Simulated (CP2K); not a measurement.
Runs of CP2K 2026.2 on AlAs. Symmetry: F-43m, No. 216, cubic system. Conventional cell: a = 5.661 Å, b = 5.661 Å, c = 5.661 Å, α = 90.00°, β = 90.00°, γ = 90.00°. As (site symmetry -43m) has 4 Al at 2.45 Å as nearest neighbours. Al (site symmetry -43m) is surrounded by 4 As at 2.45 Å. 

```csv
level,potentials or basis,smearing,EPS_DEFAULT,points a segment of the path (NPOINTS),bands added on the path,CUTOFF of the grids,gap on the mesh (eV),pressure (GPa)
PBEsol,"POTENTIAL_UZH As GTH-PBE-q5, Al GTH-PBE-q3; TZVP-MOLOPT-PBE-GTH basis",fermi-dirac 0.0259 eV,1.0E-10,6,4,450 Ry,1.29,(a)
LDA,"GTH_POTENTIALS As GTH-PADE-q5, Al GTH-PADE-q3; TZVP-MOLOPT-PBE-GTH basis",fermi-dirac 0.1 eV,1.0E-10,10,4,450 Ry,1.41,(b)
TB-mBJ,"POTENTIAL_UZH As GTH-PBE-q5, Al GTH-PBE-q3; TZVP-MOLOPT-PBE-GTH basis",fermi-dirac 0.01 eV,1.0E-9,10,6,675 Ry,1.87,-
r2SCAN,"POTENTIAL_UZH As GTH-SCAN-q5, Al GTH-SCAN-q3; TZVP-MOLOPT-SCAN-GTH basis",fermi-dirac 0.1 eV,1.0E-10,6,6,675 Ry,1.82,-0.3
```

Alike in all rows: task band structure; no spin polarisation; cell as given; k mesh 8 × 8 × 8.

Question: Estimate the missing entries.

Answer: (a) 2.4; (b) -1.5.

Caveats: the basis of atomic orbitals isn't converged, which shifts pressures, moduli and gaps; the potentials were made for another functional, which shifts forces and pressure (some runs); this is a model potential without an energy functional, so only levels have meaning (some runs).

A k mesh can miss the band edges, and the runs leave out spin-orbit coupling on As.

Wall-clock times with 2 atoms in the input: LDA band structure, 20 s; PBEsol band structure, 22 s; r2SCAN band structure, 48 s; TB-mBJ band structure, 80 s. They ran on one thread of Arm Neoverse V2. Launch command: `OMP_NUM_THREADS=1 cp2k.psmp -i alas_bands.inp -o alas_bands.out`. Each time covers all that its run computed. The hosts were shared with other jobs, which can slow a run.
